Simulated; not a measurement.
# TiPd (P4/mmm): further runs

The runs below take TiPd through band structure, with HSE06, HSE03, HSEsol.

Everything below comes from runs of the program. Logs are shortened: lines on timing, memory, paths and dates and some standing lists are left out, and cuts for length are marked.

## 1. The crystal as given

The structure is tetragonal, space group P4/mmm (No. 123). The conventional cell has a = 2.815 Å, b = 2.815 Å, c = 3.866 Å, α = 90.00°, β = 90.00°, γ = 90.00°. Pd (site symmetry 4/mmm) has 8 Ti at 2.77 Å and 4 Pd at 2.81 Å as nearest neighbours. Ti (site symmetry 4/mmm) is surrounded by 8 Pd at 2.77 Å and 4 Ti at 2.81 Å.

The cell comes from a database or a generator and needn't be the stable form of this composition.

## 2. Band structure, HSE06

Contents of input:

```
crystal:
  lattice:
    - [2.81470904, 0.0, 0.0]
    - [0.0, 2.81470904, 0.0]
    - [0.0, 0.0, 3.86576424]
  atoms:
    - { symbol: Pd, position: [0.5, 0.5, 0.5] }
    - { symbol: Ti, position: [0.0, 0.0, 0.0] }
hamiltonian:
  xc: hse06
  pseudopotentials: { kind: paw }
kpoints:
  mp_grid: { grid: [5, 5, 4] }
  band_path:
    path:
      - [[0.0, 0.0, 0.0], [0.0, 0.5, 0.0], [0.5, 0.5, 0.0], [0.0, 0.0, 0.0], [0.0, 0.0, 0.5], [0.0, 0.5, 0.5], [0.5, 0.5, 0.5], [0.0, 0.0, 0.5]]
      - [[0.0, 0.5, 0.0], [0.0, 0.5, 0.5]]
      - [[0.5, 0.5, 0.0], [0.5, 0.5, 0.5]]
    npoints: 4
scf:
  occupations: { method: fermi_dirac, width: 0.05 }
  n_extra_bands: 6
output:
  forces: true
  stress: true
  eigenvalues: true
  fatbands: false
```

Potentials or basis: built-in PAW.

Output:

```text
Warning: output.stress: scf.convergence.dr2_threshold = 1e-7 eV (the SCF's general default) is looser than the 2e-10 eV advised for a printed stress (1e-10 eV for each atom of the cell: 2). What an SCF threshold leaves in a stress goes as its square root, and in the free energy as the threshold itself, and one threshold admits the most on a small cell: of the crystals measured, under no hybrid functional and no lock of the moments, on runs that ended without the residual-converged pass, on stresses that held no estimate of that error, the worst erred by over 100 MPa in a component at 1e-7 eV an atom and by under 5 at 1e-10. Set scf.convergence.dr2_threshold to 2e-10 eV or tighter. The threshold is an SCF's pass mark: one that does not reach it within its budget of iterations ends unconverged, or closes short of it on a stop that the run arms, and scf.convergence.dr2_threshold's page says what that costs each kind of run
Warning: output.stress: scf.exx.energy_threshold = 1e-6 eV is looser than the 2e-8 eV advised for a stress under a hybrid functional (1e-8 eV for each atom of the cell: 2). Every SCF of the exchange loop can meet its threshold on dr2 while the loop round them stops early: no threshold on dr2 bounds what that leaves in the stress. Set scf.exx.energy_threshold to 2e-8 eV or tighter. The threshold is the loop's pass mark: a loop that does not reach it within its budget of cycles ends unconverged, and scf.exx.energy_threshold's page has the law
scf.n_extra_bands = 6 over 15 filled bands (N_el = 30.0): the run solves 21 bands
GPUs: using 1 of 1 available (devices: 1).
Engine: dft, x86_64-unknown-linux-gnu
Pseudopotentials: kind: paw
Pseudopotential: Pd, paw, valence charge 18, recommended cutoff 420 eV (normal), Pd.paw
Pseudopotential: Ti, paw, valence charge 12, recommended cutoff 420 eV (normal), Ti.paw
Functional definition: HSE06
  parameter a = 0.25
  parameter omega = 0.11/bohr
  exchange = pbe_x - a*pbe_x_sr(omega) + a*exact_x_sr(omega)
  correlation = pbe_c
device memory: the entry about to start is reckoned to put 0.5 GiB on a device that reports 60.4 GiB free (of which the cap on the GPU budget leaves the run 18.0 GiB)
GPU FFT provider: cuFFT
GPU libraries: cuBLAS 13.8.2, cuFFT 12.4.0, cuSOLVER 12.3.4
Crystal: 2 atoms, lattice volume = 30.627 Å³
Basis set: ecut = 420 eV, 617 PW (Γ), exchange–correlation on 40×40×54 points (8 copies of the dense FFT grid, shifted against one another)
Bands: 21, of which v1, the nominal top of the filled ones, is band 15 counted from 1 (14 counted from 0)
Symmetry: 16 space group operations
Space group: P4/mmm (ITA 123), of the structure as read, at distance tolerance 3.1e-5 Å
k-points: 18 of 100
Non-local potential: Pd, projectors of the file, l = 0: 2, l = 1: 2, l = 2: 2, l = 3: 1
Non-local potential: Ti, projectors of the file, l = 0: 3, l = 1: 2, l = 2: 3, l = 3: 1
PAW form: soft (Blöchl's): semilocal exchange-correlation on the pseudo side does not see the compensation charge
PAW frozen core: Pd, regenerated for the run's functional, and the local potential with it (the file was generated under x = pbe(κ = 0.804, μ = 0.2195149727645171), c = pbe(β = 0.06672455060314922))
PAW frozen core: Ti, regenerated for the run's functional, and the local potential with it (the file was generated under x = pbe(κ = 0.804, μ = 0.2195149727645171), c = pbe(β = 0.06672455060314922))
PAW one-centre angular grid: Pd, 590 points (default); XC on 64 Gauss nodes
[... 49 lines left out ...]
SCF iter   2: F=—  HF=-9475.410816 eV  |F-HF|=—  |Δ(HF+E_count)|=   1.44e-6  Δρ=7.87e-5  dr2=1.10e-6  ethr=1.03e-8  ⟨swp⟩=3.3  Hψ=807  notcnv=0
SCF iter   3: F=—  HF=-9475.410816 eV  |F-HF|=—  |Δ(HF+E_count)|=   6.50e-7  Δρ=8.51e-5  dr2=3.49e-6  ethr=3.43e-9  ⟨swp⟩=3.1  Hψ=756  notcnv=0  recentre
SCF iter   4: F=—  HF=-9475.410816 eV  |F-HF|=—  |Δ(HF+E_count)|=   4.45e-7  Δρ=2.46e-5  dr2=9.47e-8  ethr=3.43e-9  ⟨swp⟩=3.1  Hψ=755  notcnv=0
SCF iter   5: F=—  HF=-9475.410816 eV  |F-HF|=—  |Δ(HF+E_count)|=   2.29e-8  Δρ=1.19e-5  dr2=3.04e-8  ethr=2.39e-10  ⟨swp⟩=3.9  Hψ=959  notcnv=0
SCF iter   6: F=-9475.410816 eV  HF=-9475.410816 eV  |F-HF|=2.76e-10  |Δ(HF+E_count)|=  1.96e-10  Δρ=2.50e-6  dr2=6.41e-10  ethr=8.81e-11  ⟨swp⟩=3.6  Hψ=757  notcnv=0  defer=1
SCF 3 converged in 6 iterations: F = -9475.410816 eV  dr2 = 6.41e-10
  Residual-converged pass: ⟨swp⟩=3.0  Hψ=773  notcnv=0  max |occ|·‖R‖ = 2.3e-6 eV (tolerance 2.4e-6 eV)  dr2=6.53e-10  dr2_onsite=1.77e-10  max |Δocc| = 1.9e-11
hybrid outer 2: dexx = +3.790e-6 eV, tail = 6.53e-8 eV, Δε = 5.34e-3 eV (about 1.88e-4 eV left of the loop's levels)
device memory: the entry about to start is reckoned to put 0.4 GiB on a device that reports 66.0 GiB free (of which the cap on the GPU budget leaves the run 18.0 GiB)
NSCF: frozen V_eff on 39 k-points, pencils in batches of 32, up to order 96
hybrid SCF converged: 2 outer / 14 inner (+8 warm-up), last move |dexx| = 3.79e-6 eV, tail = 6.53e-8 eV
Stability not checked: this state was not tested for a lower state beside it, because the functional holds exact exchange (a hybrid, or Hartree-Fock), whose exchange loop this test does not read (fock_operator; see scf.lower_state_search)
Free energy (F): -9475.410816 eV
Frozen-core exchange: fock
Harris-Foulkes:  -9475.410816 eV  (|F-HF|=2.76e-10)
Internal energy: -9475.400375 eV  (E = F + TS)
E sigma→0 (E₀):  -9475.405596 eV
Entropy (-TS):   -0.010441 eV (-5.220 meV/atom)
Fermi energy:    17.436682 eV
--- Per-component energies (eV) ---
  E_band       = -374.934001
  E_kinetic    = 787.695620
  E_local      = -2667.405264  (includes V_loc(G=0)·N_el)
  E_nonlocal   = 219.456797
  E_hartree    = 1095.305114
  E_xc         = -215.437579
  E_vxc        = -267.650251  (∫ρ·V_xc dr)
  E_exx        = -109.899305  (= α·E_x^exact, valence–valence)
  E_paw        = -4740.241226  (= ΣΔE_a)
  E_vpaw       = -417.844498  (= ΣTr[D̂ρ^β])
  E_aug_tail   = 0.000347  (compensation charges beyond the density's cutoff)
  E_ewald      = -3844.147002
  E_core_change = -0.727877  (= ΣΔE_core)
  E_smearing   = -0.010441  (= −TS)
  E_closure    = -0.000001  (closes the sum)
  Σ components = -9475.410816   (vs F -9475.410816, Δ=0.00e0)
--- Forces (eV/Å), atoms counted from 1 ---
  atom   1  Pd     0.00000000     0.00000000     0.00000000
  atom   2  Ti    -0.00000000     0.00000000     0.00000000
  max |Σ_I F_I| component: 4.10e-29 eV/Å
--- Stress (GPa, compression-positive) ---
       -1.446651       0.000000       0.000000
        0.000000      -1.446651       0.000000
        0.000000       0.000000      -0.200244
  P = ⅓ Tr σ = -1.0312 GPa (-10.312 kbar)
--- Band table (eV; the first three rows and the last of 18) ---
  k-point 0: bands = ["-72.1089", "-44.5977", "-36.4656", "-36.3496", "-36.3496", "-19.2551", "-18.8862", "-18.8862", "9.2562", "11.3055", "11.4954", "13.9774", "13.9774", "14.9511", "16.9916", "18.6185", "20.8814", "20.8814", "20.9398", "21.2523", "29.8154"]
  k-point 1: bands = ["-72.1088", "-44.5985", "-36.4626", "-36.3492", "-36.3492", "-19.2791", "-18.8874", "-18.8874", "10.0617", "11.6435", "11.6604", "14.1147", "14.1147", "14.9856", "16.6344", "16.9673", "19.8344", "20.2845", "20.2845", "21.1753", "32.0586"]
  k-point 2: bands = ["-72.1088", "-44.5995", "-36.4599", "-36.3489", "-36.3489", "-19.3033", "-18.8889", "-18.8889", "11.1528", "11.8464", "12.5424", "14.2691", "14.2691", "14.3873", "15.0207", "16.2644", "19.2683", "19.7398", "19.7398", "21.0981", "35.1789"]
  k-point 17: bands = ["-72.0805", "-44.4839", "-36.5195", "-36.5183", "-36.4347", "-19.2942", "-19.2900", "-19.1757", "11.7859", "12.4292", "12.6093", "14.3625", "15.0699", "15.1716", "15.9518", "17.6032", "20.3134", "21.2743", "24.5391", "24.5842", "27.7061"]
```

It took 56 s on 1 × NVIDIA H100 80GB HBM3 with 2 threads of AMD EPYC 7R13 (Zen 3), shared host; peak memory 1.7 GiB.

Results:

- Free energy: -9475.4108 eV
- Pressure: -1.0 GPa
- Band gap on the k mesh: none (metal or under the smearing width)

Levels at the corners of the path, in eV from the Fermi level:
| point | band 12 | band 13 | band 14 | band 15 | band 16 | band 17 | band 18 | band 19 |
| --- | --- | --- | --- | --- | --- | --- | --- | --- |
| Γ | -3.46 | -3.46 | -2.49 | -0.45 | 1.18 | 3.44 | 3.44 | 3.50 |
| X | -3.60 | -2.94 | -2.86 | -0.83 | -0.08 | 1.63 | 1.92 | 2.84 |
| M | -5.51 | -1.00 | 0.51 | 2.89 | 2.89 | 2.90 | 2.90 | 3.48 |
| Γ | -3.46 | -3.46 | -2.49 | -0.45 | 1.18 | 3.44 | 3.44 | 3.50 |
| Z | -3.17 | -3.17 | -3.05 | -2.42 | -1.17 | 1.83 | 2.30 | 2.30 |
| R | -3.76 | -3.41 | 0.32 | 0.35 | 0.38 | 0.40 | 2.83 | 3.43 |
| A | -2.91 | -2.59 | -1.06 | -1.06 | -0.97 | 2.96 | 4.69 | 9.36 |
| Z | -3.17 | -3.17 | -3.05 | -2.42 | -1.17 | 1.83 | 2.30 | 2.30 |
| X | -3.60 | -2.94 | -2.86 | -0.83 | -0.08 | 1.63 | 1.92 | 2.84 |
| R | -3.76 | -3.41 | 0.32 | 0.35 | 0.38 | 0.40 | 2.83 | 3.43 |
| M | -5.51 | -1.00 | 0.51 | 2.89 | 2.89 | 2.90 | 2.90 | 3.48 |
| A | -2.91 | -2.59 | -1.06 | -1.06 | -0.97 | 2.96 | 4.69 | 9.36 |

Caveat: the k mesh is coarse (spacing up to 0.45 Å⁻¹), so the values aren't converged, least of all with exact exchange; the PAW data sets come from PBE, with cores solved anew for the run's functional, which leaves a small shift of forces and pressure; the thresholds are loose for stress.

## 3. Band structure, HSE03

input: that of step 2 with these lines changed.

```diff
@@ -9,3 +9,3 @@
 hamiltonian:
-  xc: hse06
+  xc: { exchange: pbe, correlation: pbe, exx: { coeff: 0.25, omega: 0.3 } }
   pseudopotentials: { kind: paw }
```

Potentials or basis: built-in PAW.

Run time: 44 s. Hardware: 1 × NVIDIA H100 80GB HBM3 with 2 threads of AMD EPYC 7R13 (Zen 3), shared host; peak memory 1.7 GiB.

It converged, with:

```yaml
Free_energy: -9475.4722 eV
Pressure: -0.7 GPa
Band_gap_on_the_k_mesh: none (metal or under the smearing width)
```

Stress tensor (GPa, compression positive):
```
-1.20  0.00  0.00
 0.00 -1.20  0.00
 0.00  0.00  0.40
```

Levels at the corners of the path, in eV from the Fermi level:
```tsv
point	band 13	band 14	band 15	band 16	band 17	band 18
Γ	-3.35	-2.37	-0.40	1.08	3.31	3.31
X	-2.85	-2.78	-0.78	-0.15	1.53	1.83
M	-0.97	0.56	2.79	2.79	2.82	2.82
Γ	-3.35	-2.37	-0.40	1.08	3.31	3.31
Z	-3.07	-2.95	-2.31	-1.10	1.70	2.19
R	-3.30	0.28	0.28	0.36	0.43	2.73
A	-2.44	-1.02	-1.02	-0.96	2.81	4.53
Z	-3.07	-2.95	-2.31	-1.10	1.70	2.19
X	-2.85	-2.78	-0.78	-0.15	1.53	1.83
R	-3.30	0.28	0.28	0.36	0.43	2.73
M	-0.97	0.56	2.79	2.79	2.82	2.82
A	-2.44	-1.02	-1.02	-0.96	2.81	4.53
```

Caveat: the k mesh is coarse (spacing up to 0.45 Å⁻¹), so the values aren't converged, least of all with exact exchange; the PAW data sets come from PBE, with cores solved anew for the run's functional, which leaves a small shift of forces and pressure; the thresholds are loose for stress.

## 4. Band structure, HSEsol

input: that of step 3 with these lines changed.

```diff
@@ -9,3 +9,6 @@
 hamiltonian:
-  xc: { exchange: pbe, correlation: pbe, exx: { coeff: 0.25, omega: 0.3 } }
+  xc:
+    exchange: hjs_pbesol
+    correlation: pbesol
+    exx: { coeff: 0.25, omega: 0.207 }
   pseudopotentials: { kind: paw }
```

Run time: 55 s. Hardware: 1 × NVIDIA H100 80GB HBM3 with 2 threads of AMD EPYC 7R13 (Zen 3), shared host; peak memory 1.7 GiB.

It converged, with:

```
Free energy            : -9409.1022 eV
Pressure               : -5.8 GPa
Band gap on the k mesh : none (metal or under the smearing width)
```

Stress tensor (GPa, compression positive):
```
-6.27  0.00  0.00
 0.00 -6.27  0.00
 0.00  0.00 -4.97
```

Levels at the corners of the path, in eV from the Fermi level:
```
point  band 13  band 14  band 15  band 16  band 17  band 18
    Γ    -3.45    -2.47    -0.44     1.18     3.47     3.47
    X    -2.96    -2.85    -0.83    -0.09     1.64     1.93
    M    -0.99     0.53     2.88     2.88     2.93     2.93
    Γ    -3.45    -2.47    -0.44     1.18     3.47     3.47
    Z    -3.16    -3.05    -2.40    -1.17     1.82     2.32
    R    -3.41     0.33     0.33     0.38     0.41     2.84
    A    -2.59    -1.06    -1.06    -0.95     2.95     4.71
    Z    -3.16    -3.05    -2.40    -1.17     1.82     2.32
    X    -2.96    -2.85    -0.83    -0.09     1.64     1.93
    R    -3.41     0.33     0.33     0.38     0.41     2.84
    M    -0.99     0.53     2.88     2.88     2.93     2.93
    A    -2.59    -1.06    -1.06    -0.95     2.95     4.71
```

Caveat: the k mesh is coarse (spacing up to 0.45 Å⁻¹), so the values aren't converged, least of all with exact exchange; the PAW data sets come from PBE, with cores solved anew for the run's functional, which leaves a small shift of forces and pressure; the thresholds are loose for stress.

## 5. The runs side by side

```csv
level,gap on the mesh (eV),pressure (GPa)
HSE06,none,-1.0
HSE03,none,-0.7
HSEsol,none,-5.8
```

Alike in all rows: task band structure; potentials or basis built-in PAW; no spin polarisation; cell as given; k mesh 5 × 5 × 4; cutoff (eV) 420; smearing fermi-dirac 0.05 eV; the mesh is coarse, so values aren't converged.

Caveats: all runs use coarse meshes; the PAW data sets come from PBE, with cores solved anew for the run's functional, which leaves a small shift of forces and pressure; the thresholds are loose for stress.

Absolute energies hang on the potentials; compare differences alone.
